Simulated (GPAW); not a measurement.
Runs of GPAW 26.7.0 on SnS2 (Berndtite-2T). Symmetry: P-3m1, No. 164, trigonal system. Conventional cell: a = 3.639 Å, b = 3.639 Å, c = 5.868 Å, α = 90.00°, β = 90.00°, γ = 120.00°. Sn (site symmetry -3m) has 6 S at 2.56 Å as nearest neighbours. Around S (site symmetry 3m) lie 3 Sn at 2.56 Å. 

| task | level | potentials or basis | spin | cell | k mesh | cutoff (eV) | maxiter | optimizer | fmax | max steps | older calculator (legacy_gpaw) | mesh quality | gap on the mesh (eV) | pressure (GPa) | relaxed volume (Å³/atom) | largest force (eV/Å) |
| --- | --- | --- | --- | --- | --- | --- | --- | --- | --- | --- | --- | --- | --- | --- | --- | --- |
| relaxation of cell and atoms | revPBE+D4 | the program's PAW data sets (release 1.2.1) made for this functional, pw | off | relaxed | 6 × 6 × 3 | 600 | 150 | BFGS | 0.01 eV/Å | 100 | - | not flagged | (c) | 0.0 | (b) | - |
| single point | PBEsol0 | GPAW PAW data sets (gpaw-data 1.2.1), pw | off | as given | 4 × 4 × 2 | 450 | 60 | - | - | - | - | coarse | (a) | - | - | 0.39 |
| relaxation of cell and atoms | M06-L+D3 | GPAW PAW data sets (gpaw-data 1.2.1), pw | off | relaxed | 6 × 6 × 3 | 600 | 150 | FIRE | 0.02 eV/Å | 40 | - | not flagged | 1.82 | 0.0 | 22.64 | 0.01 |
| relaxation of cell and atoms | revPBE+D3(BJ) | the program's PAW data sets (release 1.2.1) made for this functional, pw | off | relaxed | 6 × 6 × 3 | 600 | 150 | BFGS | 0.01 eV/Å | 60 | - | not flagged | 1.25 | 0.0 | 21.73 | - |
| band structure | optB88-vdW | GPAW PAW data sets (gpaw-data 1.2.1), pw | SOC, no magnetisation | as given | 6 × 6 × 3 | 600 | 150 | - | - | - | yes | not flagged | 1.39 | - | - | 0.47 |

Alike in all rows: smearing fermi-dirac 0.05 eV.

Task: Estimate the missing entries.

Result: (a) 3.03; (b) 21.76; (c) 1.26.

Caveats: some runs use coarse meshes; spin-orbit coupling is left out, which moves the levels of the heavy elements (some runs); the real-space grid changes only in steps as the cell moves (some runs); an odd mesh through Γ misses points on the zone boundary, where band edges often lie (some runs); the PAW data sets were made with another functional, which shifts forces and pressure a little (some runs); exact exchange converges slowly with the k mesh, and this mesh is small (some runs); spin-orbit coupling was added after a scalar SCF, so levels and gaps hold it while energy, forces, pressure and moments don't (some runs); this program's spin-orbit splittings come out too wide for heavy elements (some runs).

A k mesh can miss the band edges, and rows without SOC leave out spin-orbit coupling on Sn.

Wall time of the runs with 3 atoms in the input: optB88-vdW band structure, 38 s; revPBE+D3(BJ) cell relaxation, 1.8 min; revPBE+D4 cell relaxation, 4 min; PBEsol0 single point, 23 min; M06-L+D3 cell relaxation, 23 min. They ran on one thread of AMD EPYC 9R14 (Zen 4) or Intel Xeon Platinum 8488C (Sapphire Rapids). Each time covers all that its run computed. The hosts were shared with other jobs.
